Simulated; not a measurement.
**Al (Fm-3m), symmetry broken, then relaxed**

These are results of DFT PBE, scalar-relativistic, plane waves, PAW, not measurements. The runs took a 420 eV cutoff, a Γ-centred 8×8×8 mesh and Gaussian smearing (0.15 eV). No spin polarisation. Energies are free energies at this smearing, counted from the undisturbed cell; pressure is positive in compression.

Reference structure (relaxed at this level):

```xyz
8
Lattice="0.0000 4.0406 -4.0406 4.0406 4.0406 0.0000 4.0406 0.0000 -4.0406" Properties=species:S:1:pos:R:3 pbc="T T T"
Al    2.0203    2.0203   -4.0406
Al    4.0406    4.0406   -4.0406
Al    2.0203    0.0000   -2.0203
Al    4.0406    2.0203   -2.0203
Al    0.0000    2.0203   -2.0203
Al    2.0203    4.0406   -2.0203
Al    0.0000    0.0000    0.0000
Al    2.0203    2.0203    0.0000
```

The atoms are displaced (Å, in the unstrained cell):

| atom | ux | uy | uz |
| --- | --- | --- | --- |
| Al1 | -0.135 | -0.064 | -0.013 |
| Al2 | 0.945 | 0.450 | 0.089 |
| Al3 | -0.135 | -0.064 | -0.013 |
| Al4 | -0.135 | -0.064 | -0.013 |
| Al5 | -0.135 | -0.064 | -0.013 |
| Al6 | -0.135 | -0.064 | -0.013 |
| Al7 | -0.135 | -0.064 | -0.013 |
| Al8 | -0.135 | -0.064 | -0.013 |

The atoms are then relaxed in that fixed cell.

Task: Does the relaxation return to the undisturbed structure?

Result: Yes (up to a choice of domain or origin): same space group and volume, and an energy 0.0 meV/atom from it. The disturbance itself cost 776.4 meV/atom. The final space group reads Fm-3m (tolerance 0.05 Å) and the volume changes by 0.00 %.

Final structure:

```
CELL_PARAMETERS angstrom
0.00000 4.04062 -4.04062
4.04062 4.04062 0.00000
4.04062 0.00000 -4.04062
ATOMIC_POSITIONS crystal
Al 0.50001 0.00005 0.49998
Al 0.49990 0.50041 0.50007
Al 0.99985 0.00008 0.49994
Al 0.00012 0.49989 0.50002
Al 0.50000 0.00003 0.99986
Al 0.50008 0.49986 0.00014
Al 0.00006 0.99977 0.99996
Al 0.99998 0.49991 0.00003
```

The relaxation, step by step (energy from the first step):

| step | ΔE (meV/atom) | largest force component (eV/Å) | pressure (GPa) |
| --- | --- | --- | --- |
| 1 | 0.0 | 13.729 | n/a |
| 2 | -495.0 | 5.086 | n/a |
| 3 | -655.9 | 2.691 | n/a |
| 4 | -723.1 | 1.504 | n/a |
| 5 | -758.6 | 0.848 | n/a |
| 6 | -775.2 | 0.204 | n/a |
| 7 | -776.4 | 0.005 | n/a |
| 8 | -776.4 | 0.005 | n/a |

Frames along the relaxation (Å, eV/Å):

```xyz
8
Lattice="0.000 4.041 -4.041 4.041 4.041 0.000 4.041 0.000 -4.041" Properties=species:S:1:pos:R:3:forces:R:3 pbc="T T T" step=1
Al    1.885    1.956   -4.053    8.601   13.729   -0.905
Al    4.985    4.490   -3.952  -11.166  -12.768   -1.071
Al    1.885   -0.064   -2.033    1.807   -0.878    3.489
Al    3.906    1.956   -2.033   -0.080    0.232   -0.019
Al   -0.135    1.956   -2.033   -0.180    0.359    0.248
Al    1.885    3.976   -2.033    0.872   -0.376   -1.744
Al   -0.135   -0.064   -0.013    0.020    0.084    0.013
Al    1.885    1.956   -0.013    0.128   -0.383   -0.009
8
Lattice="0.000 4.041 -4.041 4.041 4.041 0.000 4.041 0.000 -4.041" Properties=species:S:1:pos:R:3:forces:R:3 pbc="T T T" step=2
Al    1.965    2.069   -4.059    3.260    4.457   -0.159
Al    4.823    4.385   -3.976   -5.086   -4.539   -0.623
Al    1.925   -0.087   -1.948    1.042   -0.111    1.416
Al    3.910    1.976   -2.032    0.043    0.107   -0.061
Al   -0.136    1.981   -2.021    0.048    0.198    0.164
Al    1.921    3.964   -2.105    0.618   -0.021   -0.763
Al   -0.144   -0.052   -0.010   -0.143    0.080    0.026
Al    1.898    1.927   -0.013    0.218   -0.171   -0.001
8
Lattice="0.000 4.041 -4.041 4.041 4.041 0.000 4.041 0.000 -4.041" Properties=species:S:1:pos:R:3:forces:R:3 pbc="T T T" step=3
Al    2.027    2.113   -4.052    1.225    1.344    0.006
Al    4.649    4.301   -3.999   -2.691   -1.852   -0.285
Al    1.968   -0.075   -1.913    0.531    0.136    0.435
Al    3.921    1.984   -2.037    0.188    0.109   -0.022
Al   -0.123    1.994   -2.010    0.196    0.135    0.074
Al    1.956    3.972   -2.131    0.395    0.134   -0.237
Al   -0.153   -0.047   -0.008   -0.060    0.027    0.009
Al    1.918    1.921   -0.012    0.215   -0.034    0.021
8
Lattice="0.000 4.041 -4.041 4.041 4.041 0.000 4.041 0.000 -4.041" Properties=species:S:1:pos:R:3:forces:R:3 pbc="T T T" step=4
Al    2.053    2.107   -4.045    0.411    0.348    0.017
Al    4.469    4.229   -4.016   -1.504   -0.897   -0.109
Al    2.001   -0.054   -1.910    0.217    0.148    0.022
Al    3.949    1.998   -2.041    0.225    0.089   -0.006
Al   -0.094    2.009   -2.002    0.232    0.083    0.025
Al    1.988    3.991   -2.132    0.200    0.138    0.022
Al   -0.148   -0.045   -0.007    0.062    0.012    0.006
Al    1.944    1.927   -0.009    0.157    0.079    0.022
8
Lattice="0.000 4.041 -4.041 4.041 4.041 0.000 4.041 0.000 -4.041" Properties=species:S:1:pos:R:3:forces:R:3 pbc="T T T" step=5
Al    2.025    2.056   -4.044    0.226    0.183    0.011
Al    4.281    4.163   -4.024   -0.848   -0.505   -0.062
Al    2.013   -0.034   -1.953    0.117    0.087    0.002
Al    3.986    2.012   -2.050    0.133    0.048   -0.002
Al   -0.055    2.022   -1.991    0.137    0.044    0.012
Al    2.007    4.009   -2.090    0.108    0.081    0.023
Al   -0.080   -0.031   -0.005    0.039    0.006    0.003
Al    1.986    1.965   -0.005    0.089    0.056    0.013
8
Lattice="0.000 4.041 -4.041 4.041 4.041 0.000 4.041 0.000 -4.041" Properties=species:S:1:pos:R:3:forces:R:3 pbc="T T T" step=6
Al    2.019    2.025   -4.041    0.053    0.047    0.001
Al    4.101    4.076   -4.036   -0.204   -0.128   -0.015
Al    2.020   -0.009   -2.001    0.024    0.020   -0.003
Al    4.027    2.019   -2.032    0.034    0.011    0.003
Al   -0.014    2.023   -2.009    0.034    0.009    0.000
Al    2.018    4.032   -2.040    0.023    0.019    0.009
Al   -0.020   -0.010   -0.002    0.013    0.004    0.001
Al    2.012    2.007   -0.001    0.022    0.017    0.003
8
Lattice="0.000 4.041 -4.041 4.041 4.041 0.000 4.041 0.000 -4.041" Properties=species:S:1:pos:R:3:forces:R:3 pbc="T T T" step=7
Al    2.020    2.021   -4.041    0.000    0.000    0.000
Al    4.043    4.042   -4.041   -0.005   -0.003    0.000
Al    2.020    0.000   -2.019    0.000    0.001   -0.001
Al    4.040    2.020   -2.021    0.001    0.000    0.001
Al    0.000    2.020   -2.020    0.002    0.000   -0.001
Al    2.020    4.040   -2.021    0.000    0.001    0.001
Al   -0.001   -0.001    0.000    0.002    0.001    0.000
Al    2.020    2.020    0.000    0.000    0.000    0.000
8
Lattice="0.000 4.041 -4.041 4.041 4.041 0.000 4.041 0.000 -4.041" Properties=species:S:1:pos:R:3:forces:R:3 pbc="T T T" step=8
Al    2.020    2.021   -4.041    0.001    0.001    0.000
Al    4.043    4.042   -4.041   -0.005   -0.004    0.000
Al    2.020    0.000   -2.019    0.000    0.001   -0.001
Al    4.040    2.020   -2.021    0.001    0.000    0.000
Al    0.000    2.020   -2.020    0.001    0.000    0.000
Al    2.020    4.040   -2.021    0.000    0.001    0.001
Al   -0.001   -0.001    0.000    0.002    0.001    0.000
Al    2.020    2.020    0.000    0.000    0.000    0.000
```

Cost: 3 runs of about 6.7 core-minutes in all, on Intel Xeon Platinum 8375C (Ice Lake) (shared hosts).